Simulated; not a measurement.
**Run, ScCuO$_{2}$**

input.yaml

```yaml
crystal:
  lattice:
    - [1.60246486, 2.77555354, 0.0]
    - [4.80739458, -2.77555354, 0.0]
    - [0.0, 0.0, 11.33318757]
  atoms:
    - { symbol: Cu, position: [0.0, 0.3333, 0.25] }
    - { symbol: Cu, position: [0.5, 0.8333, 0.25] }
    - { symbol: Cu, position: [0.49995, 0.16665, 0.75] }
    - { symbol: Cu, position: [0.99995, 0.66665, 0.75] }
    - { symbol: Sc, position: [0.0, 0.0, 0.0] }
    - { symbol: Sc, position: [0.5, 0.5, 0.0] }
    - { symbol: Sc, position: [0.0, 0.0, 0.5] }
    - { symbol: Sc, position: [0.5, 0.5, 0.5] }
    - { symbol: O, position: [0.0, 0.3333, 0.08969] }
    - { symbol: O, position: [0.5, 0.8333, 0.08969] }
    - { symbol: O, position: [0.49995, 0.16665, 0.58969] }
    - { symbol: O, position: [0.99995, 0.66665, 0.58969] }
    - { symbol: O, position: [0.0, 0.3333, 0.41031] }
    - { symbol: O, position: [0.5, 0.8333, 0.41031] }
    - { symbol: O, position: [5.0e-05, 0.66665, 0.91031] }
    - { symbol: O, position: [0.50005, 0.16665, 0.91031] }
kpoints:
  mp_grid: { grid: [6, 3, 2], shift: [0.0, 0.5, 0.5] }
magnetization:
  spin_polarized: true
scf:
  occupations: { method: cold, width: 0.1301 }
  lower_state_search: "off"
  max_iter: 200
hamiltonian:
  pseudopotentials: { kind: paw }
  xc: pbe
basis:
  ecutwfc: 420
  fft_grid_basis: typed
output:
  forces: true
  stress: true
  eigenvalues: true
  bader: true
  populations: true
  elf: true
  write_potential: true
  volumetric_format: npy
  dos:
    e_range: [-12, 8]
    de: 0.05
    projected: { site_lists: { Cu: [Cu], O: [O], Sc: [Sc] } }
checkpoint:
  read: saved_state
```

The saved state is an earlier solution for the same cell, perhaps on another mesh. The state carries no moments; the state need not be the lowest.

Output (shortened):

```
SCF iter   1: F=—  Δρ=4.27e-3  dr2=1.05e-2  dr2_m=0.00e0  M=0.000 μB ∫|m|=0.000 μB
SCF iter   2: F=—  S|Δr|=    0.00e0  Δρ=3.07e-3  dr2=4.85e-3  dr2_m=0.00e0  M=0.000 μB ∫|m|=0.000 μB
SCF iter   3: F=—  S|Δr|=    0.00e0  Δρ=1.42e-3  dr2=1.63e-3  dr2_m=0.00e0  M=0.000 μB ∫|m|=0.000 μB
SCF iter   4: F=—  S|Δr|=    0.00e0  Δρ=1.83e-4  dr2=9.98e-5  dr2_m=0.00e0  M=0.000 μB ∫|m|=0.000 μB
SCF iter   5: F=—  S|Δr|=    0.00e0  Δρ=5.83e-5  dr2=1.44e-5  dr2_m=0.00e0  M=0.000 μB ∫|m|=0.000 μB
SCF iter   6: F=—  S|Δr|=    0.00e0  Δρ=1.70e-5  dr2=2.29e-6  dr2_m=0.00e0  M=0.000 μB ∫|m|=0.000 μB
SCF iter   7: F=—  S|Δr|=    0.00e0  Δρ=6.13e-6  dr2=2.51e-7  dr2_m=0.00e0  M=0.000 μB ∫|m|=0.000 μB
SCF iter   8: F=—  S|Δr|=    0.00e0  Δρ=6.13e-6  dr2=2.19e-7  dr2_m=0.00e0  M=0.000 μB ∫|m|=0.000 μB
SCF iter   9: F=-39601.4493 eV  S|Δr|=    0.00e0  Δρ=3.88e-6  dr2=8.99e-8  dr2_m=0.00e0  M=0.000 μB ∫|m|=0.000 μB
Magnetization: 0.0000 μB (84.0000 up, 84.0000 down)
Absolute magnetization: 0.0000 μB (∫|ρ↑−ρ↓|)
Spin contamination: 0.0000 ħ² per cell (⟨S²⟩ above its minimum at these occupations)
Per-site moments (μB) at R_I (Å): [(0.0, 0.7494), (0.0, 0.7494), (0.0, 0.7494), (0.0, 0.7494), (0.0, 0.8708), (0.0, 0.8708), (0.0, 0.8708), (0.0, 0.8708), (0.0, 0.7494), (0.0, 0.7494), (0.0, 0.7494), (0.0, 0.7494), (0.0, 0.7494), (0.0, 0.7494), (0.0, 0.7494), (0.0, 0.7494)]
Free energy (F): -39601.4493 eV
Harris-Foulkes:  -39601.4493 eV  (|F-HF|=7.32e-8)
Internal energy: -39601.4493 eV  (E = F + TS)
E sigma→0 (E₀):  -39601.4493 eV
Fermi energy:    10.9333 eV
--- Forces (eV/Å), atoms counted from 1 ---
  atom   1  Cu     0.0000     0.0000     0.0000
  atom   2  Cu     0.0000     0.0000     0.0000
  atom   3  Cu     0.0002     0.0004     0.0000
  atom   4  Cu     0.0002     0.0004     0.0000
  atom   5  Sc    -0.0006     0.0010     0.0000
  atom   6  Sc    -0.0006     0.0010     0.0000
  atom   7  Sc    -0.0012     0.0000     0.0000
  atom   8  Sc    -0.0012     0.0000     0.0000
  atom   9  O      0.0005     0.0001    -0.1087
  atom  10  O      0.0005     0.0001    -0.1087
  atom  11  O      0.0010     0.0004    -0.1087
  atom  12  O      0.0010     0.0004    -0.1087
  atom  13  O      0.0001    -0.0006     0.1087
  atom  14  O      0.0001    -0.0006     0.1087
  atom  15  O      0.0000    -0.0013     0.1087
  atom  16  O      0.0000    -0.0013     0.1087
--- Stress (GPa, compression-positive) ---
        4.1633       0.0035       0.0023
        0.0035       4.1674       0.0039
        0.0023       0.0039       6.0215
  P = ⅓ Tr σ = 4.7841 GPa (47.841 kbar)
--- Löwdin populations: 16 sites ---
  site symbol       q [e]    m [muB]
     0     Cu     18.3980     0.0000
     1     Cu     18.3980     0.0000
     2     Cu     18.3980     0.0000
     3     Cu     18.3980     0.0000
     4     Sc      9.8731     0.0000
     5     Sc      9.8731     0.0000
     6     Sc      9.8731     0.0000
     7     Sc      9.8731     0.0000
     8      O      6.7954     0.0000
     9      O      6.7954     0.0000
    10      O      6.7954     0.0000
    11      O      6.7954     0.0000
    12      O      6.7954     0.0000
    13      O      6.7954     0.0000
    14      O      6.7954     0.0000
    15      O      6.7954     0.0000
  spilling = 0.0033 (of n_electrons = 168.0000)
--- Bader charges: 16 sites ---
  site symbol  charge [e]  shift [e]    m [muB]
     0     Cu      0.5510     0.0060     0.0000
     1     Cu      0.5510     0.0060     0.0000
     2     Cu      0.5510     0.0060     0.0000
     3     Cu      0.5510     0.0060     0.0000
     4     Sc      2.0227     0.0008     0.0000
     5     Sc      2.0227     0.0008     0.0000
     6     Sc      2.0227     0.0008     0.0000
     7     Sc      2.0227     0.0008     0.0000
     8      O     -1.2868     0.0034     0.0000
     9      O     -1.2868     0.0034     0.0000
    10      O     -1.2868     0.0034     0.0000
    11      O     -1.2868     0.0034     0.0000
    12      O     -1.2868     0.0034     0.0000
    13      O     -1.2868     0.0034     0.0000
    14      O     -1.2868     0.0034     0.0000
    15      O     -1.2868     0.0034     0.0000
```

Total energies depend on the potentials used, so only differences within one code and one set of settings carry meaning.

Origin: a database entry at a rescaled volume. Caveats: the input typed no starting moments.

The run behind this (16 atoms in its input) took 63 s of wall time on 2 threads (processor not recorded). The program was a development build.
